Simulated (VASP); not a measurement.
# LiTaO3 (R3c) in VASP: single point with LDA

Aim: the single point of LiTaO3 with LDA.

Program: VASP 6.6.1. These are calculated values, not measurements. Logs are shortened: lines on timing, memory, paths and dates and some standing lists are left out, and cuts for length are marked.

### 1 The cell of the first run

The structure is trigonal, space group R3c (No. 161). Conventional cell: a = 5.074 Å, b = 5.074 Å, c = 13.659 Å, α = 90.00°, β = 90.00°, γ = 120.00°. Li (site symmetry 3) has 6 O at 1.99 to 2.25 Å within 2.6 Å. Ta (site symmetry 3) has 6 O at 1.91 to 2.04 Å within 2.5 Å. O (site symmetry 1) has 2 Ta at 1.91 to 2.04 Å and 2 Li at 1.99 to 2.25 Å within 2.5 Å.

### 2 Single point, LDA

INCAR

```
SYSTEM = LiTaO3
  ALGO = Normal
  EDIFF = 1E-6
  ENCUT = 750
  GGA_COMPAT = .False.
  ISIF = 2
  ISMEAR = 0
  LASPH = .True.
  LCHARG = .False.
  LREAL = .False.
  LUSENCCL = .False.
  LWAVE = .False.
  NBANDS = 43
  NELM = 120
  PREC = Accurate
  SIGMA = 0.01
```

KPOINTS

```
k-points
0
Gamma
  4 4 4
  0 0 0
```

POSCAR

```
LiTaO3
1.0
    2.5367513132      1.4645940536      4.5528617861
   -2.5367513132      1.4645940536      4.5528617861
    0.0000000000     -2.9291881071      4.5528617861
Li Ta O
2 2 6
Direct
    0.2836665535      0.2836665535      0.2836665535
    0.7836665535      0.7836665535      0.7836665535
   -0.0006101714     -0.0006101714     -0.0006101714
    0.4993898286      0.4993898286      0.4993898286
    0.1131929210      0.3705479439      0.7243027530
    0.7243027530      0.1131929210      0.3705479439
    0.3705479439      0.7243027530      0.1131929210
    0.2243027530      0.8705479439      0.6131929210
    0.8705479439      0.6131929210      0.2243027530
    0.6131929210      0.2243027530      0.8705479439
```

Potentials or basis: VASP PAW LDA potentials, release 64 (Li_sv, Ta_pv, O).

The run is started by

```bash
$ cat potpaw_LDA.64/Li_sv/POTCAR potpaw_LDA.64/Ta_pv/POTCAR potpaw_LDA.64/O/POTCAR > POTCAR
$ mpirun -np 1 vasp_std > vasp.out
```

OUTCAR:

```text
SYSTEM = LiTaO3
   EDIFF = 1E-6
   ENCUT = 750
   ISIF = 2
   ISMEAR = 0
   LASPH = .True.
   LREAL = .False.
   NELM = 120
   PREC = Accurate

 ion  position               nearest neighbor table
   1  0.284  0.284  0.284-   9 1.99  10 1.99   8 1.99   6 2.25   5 2.25   7 2.25   4 2.95   3 3.00
                             3 3.00   3 3.00
   2  0.784  0.784  0.784-   5 1.99   6 1.99   7 1.99  10 2.25   9 2.25   8 2.25   3 2.95   4 3.00
                             4 3.00   4 3.00
   3  0.999  0.999  0.999-   7 1.91   6 1.91   5 1.91  10 2.04   8 2.04   9 2.04   2 2.95   1 3.00
                             1 3.00   1 3.00
   4  0.499  0.499  0.499-   8 1.91  10 1.91   9 1.91   6 2.04   7 2.04   5 2.04   1 2.95   2 3.00
                             2 3.00   2 3.00
   5  0.113  0.371  0.724-   3 1.91   2 1.99   4 2.04   1 2.25
   6  0.724  0.113  0.371-   3 1.91   2 1.99   4 2.04   1 2.25
   7  0.371  0.724  0.113-   3 1.91   2 1.99   4 2.04   1 2.25
   8  0.224  0.871  0.613-   4 1.91   1 1.99   3 2.04   2 2.25
   9  0.871  0.613  0.224-   4 1.91   1 1.99   3 2.04   2 2.25
  10  0.613  0.224  0.871-   4 1.91   1 1.99   3 2.04   2 2.25

  LATTYP: Found a trigonal (rhomboedric) cell.
 ALAT       =     5.4137504015
 COS(alpha) =     0.5608738244

  Lattice vectors:

 A1 = (   2.5367513132,   1.4645940536,   4.5528617861)
 A2 = (  -2.5367513132,   1.4645940536,   4.5528617861)
 A3 = (   0.0000000000,  -2.9291881071,   4.5528617861)

Analysis of symmetry for initial positions (statically):
=====================================================================
 Subroutine PRICEL returns:
 Original cell was already a primitive cell.

 Routine SETGRP: Setting up the symmetry group for a
 trigonal (rhombohedral) supercell.

 Subroutine GETGRP returns: Found  6 space group operations
 (whereof  3 operations were pure point group operations)
 out of a pool of 12 trial point group operations.

The static configuration has the point symmetry C_3 .
 The point group associated with its full space group is C_3v.

Analysis of symmetry for dynamics (positions and initial velocities):
=====================================================================
 Subroutine PRICEL returns:
 Original cell was already a primitive cell.

 Routine SETGRP: Setting up the symmetry group for a
 trigonal (rhombohedral) supercell.

 Subroutine GETGRP returns: Found  6 space group operations
 (whereof  3 operations were pure point group operations)
 out of a pool of 12 trial point group operations.

[... 113 lines left out ...]
   POTIM  = 0.5000    time-step for ionic-motion
   TEBEG  =    0.0;   TEEND  =   0.0 temperature during run
   PSTRESS=    0.0 pullay stress
   NELECT =      64.0000    total number of electrons
   NUPDOWN=      -1.0000    fix difference up-down
   EMIN   =  10.00;   EMAX   =-10.00  energy-range for DOS
   EFERMI =   0.00;   METHOD = LEGACY
   ISMEAR =     0;   SIGMA  =   0.01  broadening in eV -4-tet -1-fermi 0-gaus
   EFERMI_NEDOS =   21; number of points for ismear=-14 and -15
   IALGO  =     38    algorithm
   IMIX   =      4    mixing-type and parameters
     AMIX     =   0.40;   BMIX     =  1.00
     AMIX_MAG =   1.60;   BMIX_MAG =  1.00
  volume/ion in A,a.u.               =      10.15        68.49
  Fermi-wavevector in a.u.,A,eV,Ry     =   1.403862  2.652915 26.814764  1.970830
  Thomas-Fermi vector in A             =   2.526482
   LORBIT       =      0    0 simple, 1 ext, 2 COOP (PROOUT), +10 PAW based schemes
   GGA     = CA    functional components
   LHFCALC =     F    Hartree Fock is set to
   AEXX    =    0.0000 exact exchange contribution
   IVDW    =     0    specifies the selected vdW correction
   LEPSILON=     F    determine dielectric tensor
   LRPA    =     F    only Hartree local field effects (RPA)
 non-spin polarized calculation
 Gauss-broadening in eV      SIGMA  =   0.01
  energy-cutoff  :      750.00
  volume of cell :      101.49
 maximum number of plane-waves:      4749
   NGX = 25   NGY = 25   NGZ = 25

 number of electron      64.0000007 magnetization

 Free energy of the ion-electron system (eV)
  ---------------------------------------------------
  ext. energy  EPLUGINS =         0.00000000
  ---------------------------------------------------
  free energy    TOTEN  =       -91.96036047 eV

  energy without entropy =      -91.96036047  energy(sigma->0) =      -91.96036047

 E-fermi :   1.8687     XC(G=0): -11.6004

 val. band max:        1.7941788797   @ k =   0.2500   0.2500   0.2500
 cond. band min:       5.6082720692   @ k =   0.0000   0.0000   0.0000
 fundamental gap:      3.8140931895
 Fermi energy:         1.8686882690

 k-point     1 :       0.0000    0.0000    0.0000
  band No.  band energies     occupation
      1     -39.5003      2.00000
      2     -39.4960      2.00000
      3     -31.5764      2.00000
      4     -31.5764      2.00000
      5     -31.5477      2.00000
      6     -31.4445      2.00000
[... 587 lines left out ...]
     42      11.9726      0.00000
     43      11.9726      0.00000

------------------------ aborting loop because EDIFF is reached ----------------------------------------

  FORCE on cell =-STRESS in cart. coord.  units (eV):
  Direction    XX          YY          ZZ          XY          YZ          ZX
  --------------------------------------------------------------------------------------
  -------------------------------------------------------------------------------------
  Total        0.7713784      0.7713784      0.7220421     -0.0000000      0.0000000      0.0000000
  in kB       12.1771923     12.1771923     11.3983560     -0.0000000      0.0000000      0.0000000
  external PRESSURE =      11.9175802 kB  Pullay stress =       0.0000000 kB

 VOLUME and BASIS-vectors are now :
 -----------------------------------------------------------------------------
  energy-cutoff  :      750.00
  volume of cell :      101.49
      direct lattice vectors                 reciprocal lattice vectors
     2.536751313  1.464594054  4.552861786     0.197102490  0.113797176  0.073214024
    -2.536751313  1.464594054  4.552861786    -0.197102490  0.113797176  0.073214024
     0.000000000 -2.929188107  4.552861786     0.000000000 -0.227594351  0.073214024

 POSITION                                       TOTAL-FORCE (eV/Angst)
 -----------------------------------------------------------------------------------
      0.00000      0.00000      3.87448         0.000000     -0.000000     -0.004475
      0.00000      0.00000     10.70378         0.000000     -0.000000     -0.004475
      0.00000      0.00000     13.65025         0.000000     -0.000000     -0.089864
      0.00000      0.00000      6.82096         0.000000     -0.000000     -0.089864
     -0.65285     -1.41314      5.50006        -0.072505      0.062695      0.031446
      1.55023      0.14119      5.50006        -0.018043     -0.094139      0.031446
     -0.89739      1.27195      5.50006         0.090548      0.031444      0.031446
     -1.63936     -0.19265      7.77649        -0.090548      0.031444      0.031446
      0.65285      1.51605      7.77649         0.072505      0.062695      0.031446
      0.98652     -1.32341      7.77649         0.018043     -0.094139      0.031446
 -----------------------------------------------------------------------------------
    total drift:                               -0.000000     -0.000000     -0.000506

  FREE ENERGIE OF THE ION-ELECTRON SYSTEM (eV)
  ---------------------------------------------------
  free  energy   TOTEN  =       -91.9603604683 eV

  energy  without entropy=      -91.9603604683  energy(sigma->0) =      -91.96036047
```

OSZICAR:

```text
N       E                     dE             d eps       ncg     rms          rms(c)
DAV:   1     0.683621056847E+03    0.68362E+03   -0.42517E+04  1118   0.206E+03
DAV:   2    -0.485815536290E+02   -0.73220E+03   -0.69737E+03  1342   0.512E+02
DAV:   3    -0.103744838002E+03   -0.55163E+02   -0.54728E+02  1379   0.135E+02
DAV:   4    -0.108377154033E+03   -0.46323E+01   -0.46209E+01  2116   0.228E+01
DAV:   5    -0.108483705717E+03   -0.10655E+00   -0.10653E+00  1348   0.368E+00    0.519E+01
DAV:   6    -0.924691227808E+02    0.16015E+02   -0.65317E+01  1308   0.467E+01    0.191E+01
DAV:   7    -0.921544286649E+02    0.31469E+00   -0.40431E+00  1372   0.103E+01    0.130E+01
DAV:   8    -0.919927802051E+02    0.16165E+00   -0.78847E-01  1364   0.583E+00    0.362E+00
DAV:   9    -0.919627252086E+02    0.30055E-01   -0.76059E-02  1307   0.180E+00    0.464E-01
DAV:  10    -0.919605681073E+02    0.21571E-02   -0.27265E-02  1588   0.875E-01    0.173E-01
DAV:  11    -0.919603751433E+02    0.19296E-03   -0.26226E-03  1332   0.265E-01    0.732E-02
DAV:  12    -0.919603726372E+02    0.25060E-05   -0.19388E-04  1684   0.101E-01    0.443E-02
DAV:  13    -0.919603604170E+02    0.12220E-04   -0.66796E-05  1473   0.523E-02    0.538E-03
DAV:  14    -0.919603604683E+02   -0.51294E-07   -0.26864E-06  1081   0.113E-02
   1 F= -.91960360E+02 E0= -.91960360E+02  d E =-.274744E-27
```

stdout:

```text
Offloading initialized ...    1 GPUs detected
 POSCAR found type information on POSCAR LiTaO
 POSCAR found :  3 types and      10 ions
 scaLAPACK will be used selectively (only on CPU)
 LDA part: xc-table for (Slater(with rela. corr.)+CA(PZ))
 , standard interpolation
 POSCAR, INCAR and KPOINTS ok, starting setup
 FFT: planning ... GRIDC
 FFT: planning ... GRID_SOFT
 FFT: planning ... GRID
 WAVECAR not read
 entering main loop
```

Wall time 59 s (1 × NVIDIA H100 80GB with 1 thread of AMD EPYC 7R13 (Zen 3), shared host); peak memory 1.4 GiB.

Results:

```
Free energy            : -91.9604 eV
Pressure               : 1.2 GPa
Largest force          : 0.101 eV/Å
Band gap on the k mesh : 3.81 eV
```

Forces on the atoms (eV/Å):
```
Li   0.000  0.000 -0.004
Li   0.000  0.000 -0.004
Ta   0.000  0.000 -0.090
Ta   0.000  0.000 -0.090
O   -0.073  0.063  0.031
O   -0.018 -0.094  0.031
O    0.091  0.031  0.031
O   -0.091  0.031  0.031
O    0.073  0.063  0.031
O    0.018 -0.094  0.031
```

Levels at points of the mesh, in eV from the valence-band top:
| k point | band 29 | band 30 | band 31 | band 32 | band 33 | band 34 | band 35 | band 36 |
| --- | --- | --- | --- | --- | --- | --- | --- | --- |
| (0.00, 0.00, 0.00) | -0.47 | -0.29 | 0.00 | 0.00 | 3.81 | 3.81 | 4.15 | 5.93 |
| (0.50, 0.00, 0.00) | -0.32 | -0.32 | -0.22 | -0.22 | 4.65 | 4.65 | 5.36 | 5.36 |
| (0.50, 0.50, 0.00) | -0.82 | -0.52 | -0.39 | -0.28 | 3.86 | 4.48 | 5.12 | 5.27 |
| (0.50, 0.50, 0.50) | -0.27 | -0.27 | -0.27 | -0.27 | 5.28 | 5.28 | 5.58 | 5.58 |

Caveat: spin-orbit coupling is left out, which moves the levels of the heavy elements. A k mesh can miss the band edges.
